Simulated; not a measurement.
## SrAl2H2: all-electron results

```
Sr Al H
1.0
     4.52530    0.00000    0.00000
    -2.26265    3.91902    0.00000
     0.00000    0.00000    4.72140
Sr Al H
1 2 2
Cartesian
  0.0000 0.0000 0.0000
  0.0000 2.6127 2.1667
  2.2626 1.3063 2.5547
  0.0000 2.6127 0.4608
  2.2626 1.3063 4.2606
```

Atom numbers follow the list: Sr1, Al2, Al3, H4, H5.

Conventional cell: a = 4.525 Å, b = 4.525 Å, c = 4.721 Å, α = 90.00°, β = 90.00°, γ = 120.00°. Around Sr (atom 1) lie 6 H at 2.65 Å. Around Al (atom 2) lie 1 H at 1.71 Å. H (atom 4) is surrounded by 1 Al at 1.71 Å.

The cell is COD entry 1521079, as deposited and not checked against the literature; nothing was relaxed.

All numbers are computed: DFT, PBE, all-electron LAPW, scalar-relativistic; DFT, PBE, PAW with the program's default frozen-core files, scalar-relativistic.

For LAPW: a Γ-centred 5×5×4 k mesh, Fermi–Dirac smearing of 0.03 eV, basis error target 1 meV/atom, no spin polarisation; the mesh is coarse along some axis. PAW takes a cutoff of 420 eV at this cell. The runs share mesh, smearing and spin set-up. Values come from LAPW unless marked.

```json
{
 "Pressure at this cell": "0.22 GPa",
 "Band gap": "none: bands cross the Fermi level, a metal",
 "Largest force": "0.111 eV/Å on Al2",
 "Density of states at the Fermi level (0.2 eV bin)": "0.09 states/eV per cell",
 "Löwdin charges (with 0.21 e of the cell spilling out of the atomic basis, so their sizes and signs hang on that basis)": "Sr1 1.82, Al2 -0.54, H4 -0.26 e",
 "Bader charges (from the PAW run)": "Sr1 +1.40, Al2 +0.10, H4 -0.80 e",
 "Volume per atom": "16.75 Å³"
}
```

Of two timed runs behind this (inputs of 5 atoms), the shorter took 18 s of wall time and the longer 67 s, on 2 threads (processor not recorded). The program was a development build.
